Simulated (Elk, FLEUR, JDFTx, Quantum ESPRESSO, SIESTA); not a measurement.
Rh: programs and potentials compared

```
Rh
1.0
     0.00000    1.89785    1.89785
     1.89785    0.00000    1.89785
     1.89785    1.89785    0.00000
Rh
1
Direct
  0.00000 0.00000 0.00000
```

Alike in all runs: task equation of state; functional PBEsol; k mesh 12 × 12 × 12; occupations fermi-dirac, width 0.05 eV; no spin polarisation; no spin-orbit coupling.

| program and potentials | plane-wave cutoff (eV) | notes | equilibrium volume (Å³/atom) | bulk modulus (GPa) |
| --- | --- | --- | --- | --- |
| Elk, all-electron APW+lo, large basis | - | - | 13.49 | 296.6 |
| SIESTA, files PseudoDojo sr-pbesol-0.4.1-standard, DZP (energy shift 0.003 Ry; two zetas on semicore shells) | - | atomic basis | 13.71 | 287.8 |
| JDFTx, PseudoDojo-SR-PBEsol-0.4.1-standard | 1197 | - | 13.52 | 296.2 |
| FLEUR, all-electron, FLAPW | - | - | 13.50 | 297.0 |
| Quantum ESPRESSO, PseudoDojo 0.4.1 SR PBEsol standard | 1197 | - | 13.52 | 296.1 |

The equilibrium volume spans 13.49 (Elk, all-electron APW+lo, large basis) to 13.71 Å³/atom (SIESTA, files PseudoDojo sr-pbesol-0.4.1-standard, DZP (energy shift 0.003 Ry; two zetas on semicore shells)), with all-electron results at 13.49 to 13.50. The bulk modulus spans 287.8 (SIESTA, files PseudoDojo sr-pbesol-0.4.1-standard, DZP (energy shift 0.003 Ry; two zetas on semicore shells)) to 297.0 GPa (FLEUR, all-electron, FLAPW), with all-electron results at 296.6 to 297.0. Rows in atomic bases carry the error of their basis and grid, which can be large. For a metal such a mesh isn't converged, which the comparison doesn't need.

Differences between rows come from potentials, basis sets and numerical settings, since the functional is the same but for its coding. Runs on potential files found faulty are left out.

The two plane-wave codes, using the same pseudopotential family, both give 13.52 Å³/atom, slightly above the all-electron values. This suggests that the small remaining offset comes mainly from the pseudopotential rather than from the codes. SIESTA uses the same family yet reaches 13.71 Å³/atom, which points to its atomic basis as the likely main source of the expansion. Confined orbitals of fixed shape probably describe the overlapping 4d and sp states less well under compression, which would push the energy minimum outwards.

The softer bulk modulus of 287.8 GPa fits the larger volume: in a transition metal, both d-d bonding and the sp electrons' resistance to compression weaken as the atoms move apart. The link holds across the rows except for the all-electron pair, where FLEUR is marginally both larger and stiffer than Elk. PBEsol tends to make late 4d metals slightly too compact, so a SIESTA volume closer to experiment would reflect cancellation of errors, not a better description of rhodium.

Wall time of the runs, where recorded: PBEsol equation of state in Quantum ESPRESSO, 1.9 min on one thread of Arm Neoverse V1. The hosts were shared with other jobs. Quantum ESPRESSO was version 7.5.
